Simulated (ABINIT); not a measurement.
# TiAu (P-6m2) in ABINIT: reference runs, part 2 of 2

ABINIT 10.8.3 (patched build). Earlier steps stand in the parts before.

### 3 Equation of state, PBEsol

File run.abi:

```
# Datasets: one volume each
ndtset 7
getwfk -1
scalecart1 3*0.9795861087
scalecart2 3*0.9864848297
scalecart3 3*0.9932883884
scalecart4 3*1.0000000000
scalecart5 3*1.0066227096
scalecart6 3*1.0131594038
scalecart7 3*1.0196128224

# Pseudopotentials
pp_dirpath "./"
pseudos "Au.upf, Ti.upf"

# Structure
acell 3*1.0 Angstrom
rprim
     2.9864759274     0.0000000000     0.0000000000
    -1.4932379637     2.5863640209     0.0000000000
     0.0000000000     0.0000000000     4.5540180000
ntypat 2
znucl 79 22
natom 2
typat 1 2
xred
     0.3333333333     0.6666666667     0.5000000000
     0.0000000000     0.0000000000     0.0000000000

# Plane-wave basis
ecut 42.0

# k points
kptopt 1
ngkpt 10 10 6
nshiftk 1
shiftk 0.0 0.0 0.0

# Exchange and correlation
ixc -116133

# Bands and occupations
nband 20
occopt 3
tsmear 0.05 eV

# SCF cycle
nstep 100
tolvrs 1.0e-10

# Output
iomode 3
prtwf 1
prtden 0
prteig 0
prtebands 0
enunit 2
```

Potentials or basis: PseudoDojo NC SR PBEsol v0.4.1 standard.

Launch:

```sh
abinit run.abi > log 2>&1
```

run.abo:

```text
.Version 10.8.3 of ABINIT
 DATASET    1 : space group P-6 m 2 (#187); Bravais hP (primitive hexag.)
================================================================================
 Values of the parameters that define the memory need for DATASET  1.
     intxc =       0    ionmov =       0      iscf =       7    lmnmax =       7
     lnmax =       7     mgfft =      50  mpssoang =       4    mqgrid =    3001
     natom =       2  nloc_mem =       1    nspden =       1   nspinor =       1
    nsppol =       1      nsym =      12    n1xccc =    2501    ntypat =       2
    occopt =       3   xclevel =       2
       mpw =        2924          nfft =       64800          nkpt =          56
================================================================================
================================================================================
[... 61 lines left out ...]
 DATASET    7 : space group P-6 m 2 (#187); Bravais hP (primitive hexag.)
================================================================================
 Values of the parameters that define the memory need for DATASET  7.
     intxc =       0    ionmov =       0      iscf =       7    lmnmax =       7
     lnmax =       7     mgfft =      54  mpssoang =       4    mqgrid =    3001
     natom =       2  nloc_mem =       1    nspden =       1   nspinor =       1
    nsppol =       1      nsym =      12    n1xccc =    2501    ntypat =       2
    occopt =       3   xclevel =       2
       mpw =        3307          nfft =       69984          nkpt =          56
================================================================================
================================================================================

--------------------------------------------------------------------------------
------------- Echo of variables that govern the present computation ------------
--------------------------------------------------------------------------------
 -outvars: echo values of preprocessed input variables --------
            acell      1.8897261259E+00  1.8897261259E+00  1.8897261259E+00 Bohr
              amu      1.96966540E+02  4.78800000E+01
             ecut      4.20000000E+01 Hartree
           enunit           2
           getwfk          -1
                       outvar_i_n : Printing only first  50 k-points.
              ixc     -116133
           jdtset        1    2    3    4    5    6    7
                       outvar_i_n : Printing only first  50 k-points.
         kptrlatt       10    0    0      0   10    0      0    0    6
          kptrlen1     5.05810078E+01
          kptrlen2     5.09372238E+01
          kptrlen3     5.12885261E+01
          kptrlen4     5.16350808E+01
          kptrlen5     5.19770449E+01
          kptrlen6     5.23145676E+01
          kptrlen7     5.26477904E+01
            natom           2
            nband          20
           ndtset           7
            ngfft1         36      36      50
            ngfft2         36      36      50
            ngfft3         36      36      50
            ngfft4         36      36      54
            ngfft5         36      36      54
            ngfft6         36      36      54
            ngfft7         36      36      54
             nkpt          56
            nstep         100
             nsym          12
           ntypat           2
                       prtocc : prtvol=0, do not print more k-points.
           occopt           3
           prtden           0
        prtebands           0
           prteig           0
            rprim1     2.9255103324E+00  0.0000000000E+00  0.0000000000E+00
                      -1.4627551662E+00  2.5335662669E+00  0.0000000000E+00
                       0.0000000000E+00  0.0000000000E+00  4.4610527716E+00
[... 31 lines left out ...]
           xangst5    -1.5031277183E-10  1.7356618392E+00  2.2920889694E+00
                      -1.5031273695E-10  8.6782713744E-11  0.0000000000E+00
           xangst6    -1.5128901914E-10  1.7469326864E+00  2.3069730809E+00
                      -1.5128882102E-10  8.7346641541E-11  0.0000000000E+00
           xangst7    -1.5225245133E-10  1.7580599462E+00  2.3216675731E+00
                      -1.5225247007E-10  8.7903004577E-11  0.0000000000E+00
            xcart1    -2.7642099370E-10  3.1918309110E+00  4.2150839857E+00
                      -2.7642068821E-10  1.5959155875E-10  0.0000000000E+00
            xcart2    -2.7836736402E-10  3.2143093341E+00  4.2447686537E+00
                      -2.7836737691E-10  1.6071547999E-10  0.0000000000E+00
            xcart3    -2.8028718349E-10  3.2364776853E+00  4.2740438456E+00
                      -2.8028721261E-10  1.6182389765E-10  0.0000000000E+00
            xcart4    -2.8218135939E-10  3.2583464411E+00  4.3029233962E+00
                      -2.8218110257E-10  1.6291733553E-10  0.0000000000E+00
            xcart5    -2.8404997199E-10  3.2799255234E+00  4.3314204083E+00
                      -2.8404990606E-10  1.6399556144E-10  0.0000000000E+00
            xcart6    -2.8589481203E-10  3.3012243376E+00  4.3595473027E+00
                      -2.8589443764E-10  1.6506123053E-10  0.0000000000E+00
            xcart7    -2.8771543502E-10  3.3222518112E+00  4.3873158686E+00
                      -2.8771547042E-10  1.6611260429E-10  0.0000000000E+00
             xred      3.3333333330E-01  6.6666666670E-01  5.0000000000E-01
                      -3.3333336091E-11  3.3333336091E-11  0.0000000000E+00
            znucl       79.00000   22.00000

================================================================================

 chkinp: Checking input parameters for consistency, jdtset=   1.

 chkinp: Checking input parameters for consistency, jdtset=   2.
[... 29 lines left out ...]
 getcut: wavevector=  0.0000  0.0000  0.0000  ngfft=  36  36  50
         ecut(hartree)=     42.000   => boxcut(ratio)=   2.03303

--- Pseudopotential description ------------------------------------------------
- pspini: atom type   1  psp file is ./Au.upf
12 -116133 3 -1 1340                          pspcod,pspxc,lmax,lloc,mmax
     nproj     2     2     2     1

- pspini: atom type   2  psp file is ./Ti.upf
12 -116133 2 -1 1586                          pspcod,pspxc,lmax,lloc,mmax
     nproj     2     2     2     0

   1.45664316E+03                                ecore*ucvol(ha*bohr**3)
--------------------------------------------------------------------------------

================================================================================

--- !BeginCycle
iteration_state: {dtset: 1, }
solver: {iscf: 7, nstep: 100, nline: 4, wfoptalg: 0, }
tolerances: {tolvrs: 1.00E-10, }
...
[... 1087 lines left out ...]
-Cartesian components of stress tensor (GPa)         [Pressure= -1.3023E+01 GPa]
- sigma(1 1)=  1.20998692E+01  sigma(3 2)=  0.00000000E+00
- sigma(2 2)=  1.20998692E+01  sigma(3 1)=  0.00000000E+00
- sigma(3 3)=  1.48692667E+01  sigma(2 1)=  0.00000000E+00

== END DATASET(S) ==============================================================
================================================================================

 -outvars: echo values of variables after computation  --------
            acell      1.8897261259E+00  1.8897261259E+00  1.8897261259E+00 Bohr
           etotal1    -2.0673659797E+02
           etotal2    -2.0673647758E+02
           etotal3    -2.0673588877E+02
           etotal4    -2.0673488685E+02
           etotal5    -2.0673352075E+02
           etotal6    -2.0673183387E+02
           etotal7    -2.0672986431E+02
            fcart1    -0.0000000000E+00  1.7277034940E-25 -0.0000000000E+00
                      -0.0000000000E+00 -1.7277034940E-25 -0.0000000000E+00
            fcart2    -0.0000000000E+00  1.1437475041E-25 -0.0000000000E+00
                      -0.0000000000E+00 -1.1437475041E-25 -0.0000000000E+00
            fcart3    -2.4593245898E-26  1.2779025425E-25 -0.0000000000E+00
                       2.4593245898E-26 -1.2779025425E-25 -0.0000000000E+00
            fcart4    -7.3284556750E-26  4.2310858567E-26 -0.0000000000E+00
                       7.3284556750E-26 -4.2310858567E-26 -0.0000000000E+00
            fcart5    -4.8534938364E-26 -2.8021659730E-26 -0.0000000000E+00
                       4.8534938364E-26  2.8021659730E-26 -0.0000000000E+00
[... 38 lines left out ...]
                       0.0000000000E+00  0.0000000000E+00  0.0000000000E+00
           xangst1    -1.4627569038E-10  1.6890441780E+00  2.2305263858E+00
                      -1.4627552873E-10  8.4452215885E-11  0.0000000000E+00
           xangst2    -1.4730566520E-10  1.7009392472E+00  2.2462348356E+00
                      -1.4730567202E-10  8.5046969393E-11  0.0000000000E+00
           xangst3    -1.4832158991E-10  1.7126702335E+00  2.2617266000E+00
                      -1.4832160532E-10  8.5633518757E-11  0.0000000000E+00
           xangst4    -1.4932394463E-10  1.7242426807E+00  2.2770090000E+00
                      -1.4932380873E-10  8.6212141163E-11  0.0000000000E+00
           xangst5    -1.5031277183E-10  1.7356618392E+00  2.2920889694E+00
                      -1.5031273695E-10  8.6782713744E-11  0.0000000000E+00
           xangst6    -1.5128901914E-10  1.7469326864E+00  2.3069730809E+00
                      -1.5128882102E-10  8.7346641541E-11  0.0000000000E+00
           xangst7    -1.5225245133E-10  1.7580599462E+00  2.3216675731E+00
                      -1.5225247007E-10  8.7903004577E-11  0.0000000000E+00
             xred      3.3333333330E-01  6.6666666670E-01  5.0000000000E-01
                      -3.3333336091E-11  3.3333336091E-11  0.0000000000E+00
 Calculation completed.
```

Wall time 12 min (1 thread of Arm Neoverse V2, shared host); peak memory 0.16 GiB.

Results:

| Item | Value |
| --- | --- |
| Equilibrium volume | 16.62 Å³/atom |
| Bulk modulus at fixed shape and positions | 150 GPa |
| Pressure derivative of the bulk modulus | 4.9 |

Energy against volume, from the lowest point:
```tsv
volume (Å³/atom)	energy (meV/atom)
16.533	0.00
16.884	1.64
17.236	9.65
17.588	23.28
17.940	41.87
18.291	64.82
18.643	91.62
```

Caveat: pressures at fixed basis lie under the slope of the energies; the cell was scaled at fixed shape and fractional positions, which overstates the stiffness of a crystal with free parameters, most of all of layers and chains.
